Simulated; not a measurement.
**TaCuN2: convergence with scf exx energy threshold**

Crystal: TaCuN2.

```xyz
4
Lattice="1.5680 0.9053 5.8127 -1.5680 0.9053 5.8127 0.0000 -1.8106 5.8127" Properties=species:S:1:pos:R:3 pbc="T T T"
Ta    0.0000    0.0000    8.7190
Cu    0.0000    0.0000    0.0000
N     0.0000    0.0000   15.3629
N     0.0000    0.0000    2.0751
```

```yaml
Program: an electronic-structure code
Task: convergence study
Functional: HSE06
Potentials_or_basis: built-in PAW
Cutoff: "420 eV (not typed: the program's choice for these potentials)"
k_mesh: 5 × 5 × 5
Occupations: fermi-dirac, width 0.1 eV
Spin: no spin polarisation
```

These are the settings of the first run; the series varies scf exx energy threshold, with any setting tied to it.

Hardware: 2 threads of Arm Neoverse V1, on a shared host.

```
scf exx energy threshold  energy less the tightest run, at zero smearing (meV/atom)  SCF cycles  CPU time (s)  peak memory (GiB)
                    0.01                                                       0.00          17            64                1.5
                   0.001                                                       0.00          18            66                1.5
                  0.0001                                                       0.00          18            64                1.5
                   1e-05                                                       0.00          18            64                1.5
                   1e-06                                                       0.00          19            65                1.5
                   1e-07                                                       0.00          21            71                1.5
```

Against the tightest run, the energy stays within 1 meV/atom from 0.01 on. The tightest run that finished is the yardstick and may itself not be fully converged.

Caveat, for the tightest run too: the k mesh is coarse (spacing up to 0.47 Å⁻¹), so the values aren't converged, least of all with exact exchange.
